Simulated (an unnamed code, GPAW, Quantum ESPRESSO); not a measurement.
**TaRu: programs and potentials compared**

```
Ta Ru
1.0
     1.65412   -2.34161    0.00000
     1.65412    2.34161    0.00000
     0.00000    0.00000    4.16242
Ta Ru
1 1
Cartesian
  1.6541 0.0000 2.0812
  0.0000 0.0000 0.0000
```

The cell comes from a database or a generator and needn't be the stable form of this composition.

Alike in all runs: task band structure; functional PBEsol; k mesh 10 × 10 × 7; occupations fermi-dirac, width 0.05 eV; no spin polarisation; no spin-orbit coupling. Pressure is positive in compression and, in plane waves, holds the error of the finite cutoff, which the unnamed code's Pulay term estimates and takes out.

| program and potentials | plane-wave cutoff (eV) | notes | pressure (GPa) |
| --- | --- | --- | --- |
| Quantum ESPRESSO, GBRV 1.5 PBEsol | 762 | 14.5 valence electrons an atom on average | -9.01 |
| Quantum ESPRESSO, PseudoDojo 0.4 SR PBEsol stringent | 1796 | 21.5 valence electrons an atom on average | -8.81 |
| Quantum ESPRESSO, PseudoDojo 0.4.1 SR PBEsol standard | 1143 | 14.5 valence electrons an atom on average | -8.54 |
| unnamed code, all-electron LAPW, scalar-relativistic | - | - | -8.70 |
| unnamed code, PAW datasets made for the crystal | 280 | 14.5 valence electrons an atom on average | -8.70 |
| GPAW, PAW data sets generated for this functional | 600 | 14.5 valence electrons an atom on average | -8.60 |

The pressure spans -9.01 (Quantum ESPRESSO, GBRV 1.5 PBEsol) to -8.54 GPa (Quantum ESPRESSO, PseudoDojo 0.4.1 SR PBEsol standard), with all-electron results at -8.70.

The functional is the same throughout but for its coding, so the spread measures potentials, basis and numerics; runs on potential files found faulty are left out.

Wall-clock times with 2 atoms in the input: PBEsol band structure in the unnamed code (2 runs), 56 to 83 s each on one thread. They ran on various Arm Neoverse and Intel Xeon processors. The times give a sense of scale. The hosts were shared with other jobs. The unnamed code was a development build. The version of Quantum ESPRESSO was 7.5.
